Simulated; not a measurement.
Input and command of a calculation (plane waves; scalar-relativistic PAW potentials unless the input names others):

```yaml
crystal:
  lattice:
    - [3.2024995631, 0.0, 0.0]
    - [0.0, 3.2024995631, 0.0]
    - [0.0, 0.0, 25.494890223]
  atoms:
    - { symbol: Si, position: [0.0, 0.0, 0.3334001412] }
    - { symbol: W, position: [0.5, 0.5, 0.3841362679] }
    - { symbol: Si, position: [0.0, 0.0, 0.4348723945] }
    - { symbol: Si, position: [0.5, 0.5, 0.4869155272] }
    - { symbol: W, position: [0.0, 0.0, 0.5353156485] }
    - { symbol: Si, position: [0.5, 0.5, 0.5987174838] }
    - { symbol: Ni, position: [0.0, 0.0, 0.6334813618], spin: 2.0 }
basis:
  ecutwfc: 420
kpoints:
  mp_grid: { grid: [9, 9, 1] }
hamiltonian:
  xc: pbesol
scf:
  occupations: { method: gaussian, width: 0.1 }
  n_extra_bands: 4
output:
  forces: true
  eigenvalues: true
magnetization:
  spin_polarized: true
efield:
  axis: 3
  dipole_correction: true
  ramp_width: 0.04
```

```bash
dft run input.yaml --threads 1 --pin off --max-ram 2560MiB --backend cpu --events-out ev --progress --plain --runs-dir out
```

Abridged log:
```
Warning: the band count 35 (scf.n_extra_bands) hosts the net moment |M| = 2.0000 μB (N_el = 62) but caps the reachable moment at 2·n_bands − N_el = 8.0000 μB, below the 39 bands that the automatic rule leaves for it — a moment growing past the seed, or the majority channel's smearing tail, pins there with fewer empty majority states than that count leaves; raise or omit scf.n_extra_bands unless the cap is intended
scf.n_extra_bands = 4 over 31 filled bands (N_el = 62.0): the run solves 35 bands
Pseudopotentials: kind: paw
Pseudopotential: Si, paw, valence charge 4, recommended cutoff 420 eV (normal)
Pseudopotential: W, paw, valence charge 14, recommended cutoff 420 eV (normal)
Pseudopotential: Ni, paw, valence charge 18, recommended cutoff 420 eV (normal)
Functional definition: PBEsol
Crystal: 7 atoms, lattice volume = 261.476 Å³
Basis set: ecut = 420 eV, 5133 PW (Γ), exchange–correlation on 48×48×360 points (8 copies of the dense FFT grid, shifted against one another)
Bands: 35, of which v1, the nominal top of the filled ones, is band 31 counted from 1 (30 counted from 0)
Symmetry: 8 space group operations
k-points: 15 of 81
Initial density: superposition of atomic densities (neutral atoms: chi_scale 0, normalization atom)
Starting moments: Σ|m| = 2 μB on 1 of 7 sites
Initial wavefunctions: pseudopotential atomic-orbital guess
Functional: x = pbesol(κ = 0.804, μ = 0.12345679), c = pbesol(β = 0.046)
SCF iter   1: F=—  HF=-28803.862614 eV  |F-HF|=—  |Δ(HF+E_count)|=         —  Δρ=4.03e-2 (↑4.03e-2 ↓3.74e-2) dr2=1.78e1  dr2_m=3.10e0  M=0.715 μB ∫|m|=0.847 μB  β_m=0.47  ethr=3.10e-3  p= 0.000 e·Å  D=-1.46e-6 V/Å  ΔV_dip=0.00 eV  dr2_dipole=7.67e-2  V_vac-E_F(+/−)=7.30/7.30 eV  ⟨swp⟩=10.2  Hψ=6050  notcnv=0
Mixer restart at iter 1: flushing history
efield: sawtooth ramp at fractional position 0.9634 (placed from the atoms, in the widest stretch of the axis that holds none; the zero of the levels goes with the place), width 0.0400; the density the first Hamiltonian is built on has a dipole p =  0.000 e·Å; the dipole correction subtracts the counter field D = -1.46e-6 V/Å, which shifts the + side's vacuum level by +0.00 eV against the − side's; the planar-averaged density in the ramp window peaks in size at 6.2e-6 e/Å³
spin=Collinear: LDOS preconditioning applied to the charge; magnetization (m = ρ↑ − ρ↓) channel mixes plain (no charge-response kernel on spin).
SCF iter   2: F=—  HF=-28803.159625 eV  |F-HF|=—  |Δ(HF+E_count)|=         —  Δρ=3.26e-2 (↑3.26e-2 ↓2.54e-2) dr2=6.46e0  dr2_m=1.81e0  M=0.394 μB ∫|m|=0.565 μB  β_m=0.30  ethr=3.10e-3  p=0.025 e·Å  D=1.75e-2 V/Å  ΔV_dip=-0.45 eV  dr2_dipole=5.28e-5  V_vac-E_F(+/−)=5.85/6.30 eV  ⟨swp⟩=3.4  Hψ=1869  notcnv=0  defer=2
Mixer restart at iter 2: flushing history
density mixer auto → msr1: a metal under ldos (density of states about μ 1.55 of a free-electron gas's, 44 screened modes)
SCF iter   3: F=—  HF=-28803.107531 eV  |F-HF|=—  |Δ(HF+E_count)|=   5.21e-2  Δρ=2.73e-2 (↑2.73e-2 ↓2.22e-2) dr2=3.41e0  dr2_m=1.37e0  M=0.205 μB ∫|m|=0.415 μB  β_m=0.53  ethr=3.10e-3  p=0.015 e·Å  D=1.07e-2 V/Å  ΔV_dip=-0.27 eV  dr2_dipole=3.79e-8  V_vac-E_F(+/−)=5.54/5.81 eV  ⟨swp⟩=2.2  Hψ=1228  notcnv=0  defer=2
SCF iter   4: F=—  HF=-28803.281291 eV  |F-HF|=—  |Δ(HF+E_count)|=   1.74e-1  Δρ=5.11e-3 (↑5.11e-3 ↓1.50e-3) dr2=1.24e-1  dr2_m=1.92e-2  M=-0.007 μB ∫|m|=0.091 μB  β_m=0.62  ethr=3.10e-3  p=-0.012 e·Å  D=-8.50e-3 V/Å  ΔV_dip=0.22 eV  dr2_dipole=3.62e-2  V_vac-E_F(+/−)=4.79/4.57 eV  ⟨swp⟩=3.0  Hψ=1787  notcnv=0  defer=2
SCF iter   5: F=—  HF=-28803.283154 eV  |F-HF|=—  |Δ(HF+E_count)|=   1.86e-3  Δρ=2.56e-3 (↑7.45e-4 ↓2.56e-3) dr2=4.94e-2  dr2_m=4.27e-3  M=-0.006 μB ∫|m|=0.047 μB  β_m=0.70  ethr=2.00e-4  p=-0.008 e·Å  D=-5.65e-3 V/Å  ΔV_dip=0.14 eV  dr2_dipole=2.09e-2  V_vac-E_F(+/−)=4.71/4.56 eV  ⟨swp⟩=2.1  Hψ=1892  notcnv=0  defer=2
SCF iter   6: F=—  HF=-28803.287689 eV  |F-HF|=—  |Δ(HF+E_count)|=   4.54e-3  Δρ=3.00e-3 (↑3.00e-3 ↓1.04e-3) dr2=2.94e-2  dr2_m=2.50e-3  M= 0.000 μB ∫|m|=0.028 μB  β_m=0.54  ethr=7.96e-5  p=0.002 e·Å  D=1.19e-3 V/Å  ΔV_dip=-0.03 eV  dr2_dipole=1.69e-3  V_vac-E_F(+/−)=4.59/4.62 eV  ⟨swp⟩=2.0  Hψ=1862  notcnv=0  defer=2
SCF iter   7: F=—  HF=-28803.281297 eV  |F-HF|=—  |Δ(HF+E_count)|=   6.39e-3  Δρ=7.62e-4 (↑7.34e-4 ↓7.62e-4) dr2=1.38e-3  dr2_m=1.29e-3  M=0.001 μB ∫|m|=0.016 μB  β_m=0.54  ethr=4.74e-5  p=0.000 e·Å  D=2.29e-4 V/Å  ΔV_dip=-0.01 eV  dr2_dipole=3.77e-4  V_vac-E_F(+/−)=4.62/4.63 eV  ⟨swp⟩=2.4  Hψ=1645  notcnv=0  defer=2
SCF iter   8: F=—  HF=-28803.281194 eV  |F-HF|=—  |Δ(HF+E_count)|=   1.03e-4  Δρ=3.12e-4 (↑2.82e-4 ↓3.12e-4) dr2=3.62e-4  dr2_m=1.95e-4  M= 0.000 μB ∫|m|=0.009 μB  β_m=0.77  ethr=2.23e-6  p= 0.000 e·Å  D=-1.38e-5 V/Å  ΔV_dip=0.00 eV  dr2_dipole=1.37e-4  V_vac-E_F(+/−)=4.61/4.61 eV  ⟨swp⟩=2.2  Hψ=1608  notcnv=0  defer=2
SCF iter   9: F=—  HF=-28803.281217 eV  |F-HF|=—  |Δ(HF+E_count)|=   2.26e-5  Δρ=6.08e-5 (↑3.84e-5 ↓6.08e-5) dr2=1.45e-4  dr2_m=1.62e-6  M=-0.001 μB ∫|m|=0.002 μB  β_m=0.66  ethr=5.84e-7  p=-0.001 e·Å  D=-4.36e-4 V/Å  ΔV_dip=0.01 eV  dr2_dipole=5.28e-5  V_vac-E_F(+/−)=4.61/4.59 eV  ⟨swp⟩=2.3  Hψ=1860  notcnv=0  defer=2
SCF iter  10: F=—  HF=-28803.281213 eV  |F-HF|=—  |Δ(HF+E_count)|=   3.76e-6  Δρ=2.23e-5 (↑1.71e-5 ↓2.23e-5) dr2=1.26e-5  dr2_m=3.61e-7  M= 0.000 μB ∫|m|=0.001 μB  β_m=0.79  ethr=2.35e-7  p= 0.000 e·Å  D=-3.35e-4 V/Å  ΔV_dip=0.01 eV  dr2_dipole=4.68e-6  V_vac-E_F(+/−)=4.61/4.60 eV  ⟨swp⟩=1.7  Hψ=1256  notcnv=0  defer=2
SCF iter  11: F=—  HF=-28803.281216 eV  |F-HF|=—  |Δ(HF+E_count)|=   2.48e-6  Δρ=1.14e-5 (↑1.14e-5 ↓6.73e-6) dr2=1.82e-6  dr2_m=3.96e-8  M= 0.000 μB ∫|m|=0.001 μB  β_m=0.77  ethr=2.03e-8  p= 0.000 e·Å  D=-2.83e-4 V/Å  ΔV_dip=0.01 eV  dr2_dipole=3.23e-7  V_vac-E_F(+/−)=4.60/4.60 eV  ⟨swp⟩=2.3  Hψ=1724  notcnv=0  defer=2
SCF iter  12: F=—  HF=-28803.281216 eV  |F-HF|=—  |Δ(HF+E_count)|=   4.62e-7  Δρ=2.13e-6 (↑2.08e-6 ↓2.13e-6) dr2=1.10e-7  dr2_m=3.64e-9  M= 0.000 μB ∫|m|=0.000 μB  β_m=0.81  ethr=2.94e-9  p= 0.000 e·Å  D=-2.79e-4 V/Å  ΔV_dip=0.01 eV  dr2_dipole=3.67e-8  V_vac-E_F(+/−)=4.61/4.60 eV  ⟨swp⟩=2.3  Hψ=1659  notcnv=0  defer=2
SCF iter  13: F=—  HF=-28803.281216 eV  |F-HF|=—  |Δ(HF+E_count)|=   3.54e-8  Δρ=1.23e-6 (↑9.28e-7 ↓1.23e-6) dr2=9.67e-9  dr2_m=1.67e-9  M= 0.000 μB ∫|m|=0.000 μB  β_m=0.90  ethr=1.78e-10  p= 0.000 e·Å  D=-2.82e-4 V/Å  ΔV_dip=0.01 eV  dr2_dipole=2.07e-9  V_vac-E_F(+/−)=4.61/4.60 eV  ⟨swp⟩=2.2  Hψ=1759  notcnv=0  defer=2
SCF iter  14: F=—  HF=-28803.281216 eV  |F-HF|=—  |Δ(HF+E_count)|=   7.07e-9  Δρ=4.48e-7 (↑4.27e-7 ↓4.48e-7) dr2=2.59e-9  dr2_m=3.50e-10  M= 0.000 μB ∫|m|=0.000 μB  β_m=0.92  ethr=1.56e-11  p= 0.000 e·Å  D=-2.81e-4 V/Å  ΔV_dip=0.01 eV  dr2_dipole=7.39e-11  V_vac-E_F(+/−)=4.61/4.60 eV  ⟨swp⟩=2.6  Hψ=1935  notcnv=0  defer=2
SCF iter  15: F=—  HF=-28803.281216 eV  |F-HF|=—  |Δ(HF+E_count)|=   2.99e-9  Δρ=3.24e-7 (↑3.24e-7 ↓3.10e-7) dr2=6.38e-10  dr2_m=8.77e-11  M= 0.000 μB ∫|m|=0.000 μB  β_m=0.85  ethr=4.18e-12  p= 0.000 e·Å  D=-2.80e-4 V/Å  ΔV_dip=0.01 eV  dr2_dipole=3.06e-11  V_vac-E_F(+/−)=4.61/4.60 eV  ⟨swp⟩=3.2  Hψ=3979  notcnv=0
SCF iter  16: F=-28803.281216 eV  HF=-28803.281216 eV  |F-HF|=3.53e-10  |Δ(HF+E_count)|=  2.69e-10  Δρ=2.86e-7 (↑2.86e-7 ↓2.64e-7) dr2=5.49e-10  dr2_m=3.94e-11  M= 0.000 μB ∫|m|=0.000 μB  ethr=1.03e-12  p= 0.000 e·Å  D=-2.80e-4 V/Å  ΔV_dip=0.01 eV  dr2_dipole=3.89e-11  V_vac-E_F(+/−)=4.61/4.60 eV  ⟨swp⟩=3.0  Hψ=2293  notcnv=0
SCF 1 converged in 16 iterations: F = -28803.281216 eV  dr2 = 5.49e-10
WARN: the starting moments were not kept: the SCF closed with an absolute magnetisation of 8.5e-5 μB, where they sum to 2 μB in size (1 site). That is at most 0.1 of that sum. Measured as dr2_m measures the in/out step, that magnetisation stands 9.2e-10 eV from none, at or under the dr2_threshold of 1.0e-7 eV: it is no larger than a step whose dr2_m would equal this threshold. The system may hold no moment; this SCF shows only that its start led to no more than that. To try another start: raise the starting moments (crystal.atoms[].spin, magnetization.per_species, magnetization.initial_magneti ...
SCF converged after 16 iterations
Magnetization: -0.0001 μB (31.0000 up, 31.0000 down)
Absolute magnetization: 0.0001 μB (∫|ρ↑−ρ↓|, with the PAW one-centre terms)
Spin contamination: 0.0000 ħ² per cell (⟨S²⟩ above its minimum at these occupations)
Per-site moments (μB) at R_I (Å): [(-2.58055340e-5, 1.06714738), (-1.21355754e-5, 1.07576132), (4.52650719e-7, 1.05632576), (6.63761187e-7, 1.06379012), (1.68716851e-7, 1.03237368), (1.13514704e-6, 1.00310735), (1.66961211e-6, 1.00310735)]
Free energy (F): -28803.281216 eV
Harris-Foulkes:  -28803.281216 eV  (|F-HF|=3.53e-10)
Internal energy: -28803.264077 eV  (E = F + TS)
E sigma→0 (E₀):  -28803.272647 eV
Entropy (-TS):   -0.017139 eV (-2.448 meV/atom)
Fermi energy:    2.877484 eV
Dipole field:    D = -0.000287 V/Å  (p = -0.000415 e·Å, saw-weighted, corrected)
Work function:   Φ+ = 4.6053 eV   Φ− = 4.5980 eV
Levels:          The Fermi level and band energies are counted from a zero that moves with the ramp; work functions are not
--- Forces (eV/Å), atoms counted from 1 ---
  atom   1  Si     0.00000000     0.00000000     0.35551202
  atom   2  W      0.00000000     0.00000000    -0.16511173
  atom   3  Si     0.00000000     0.00000000    -0.18865428
  atom   4  Si     0.00000000     0.00000000     0.00333608
  atom   5  W      0.00000000     0.00000000    -0.01519938
  atom   6  Si     0.00000000     0.00000000     0.00140373
  atom   7  Ni     0.00000000     0.00000000     0.00872774
```

Apart from outputs and the relaxation, which only the reference makes, the input differs from a reference run on usual settings in scf.n_extra_bands: not typed → 4. The reference, at the same geometry, ended its own course with largest force 0.356 eV/Å (on an atom or along a direction that it held fixed), no gap on the mesh. This run converged in 16 SCF iterations with an energy at zero smearing within 0.01 meV/atom of the reference's, largest force 0.356 eV/Å, no gap on the mesh.

It took 50 s on 1 thread of Intel(R) Xeon(R) Platinum 8175M CPU @ 2.50GHz (Skylake/Cascade Lake), with other jobs on the host, peak memory 0.64 GiB.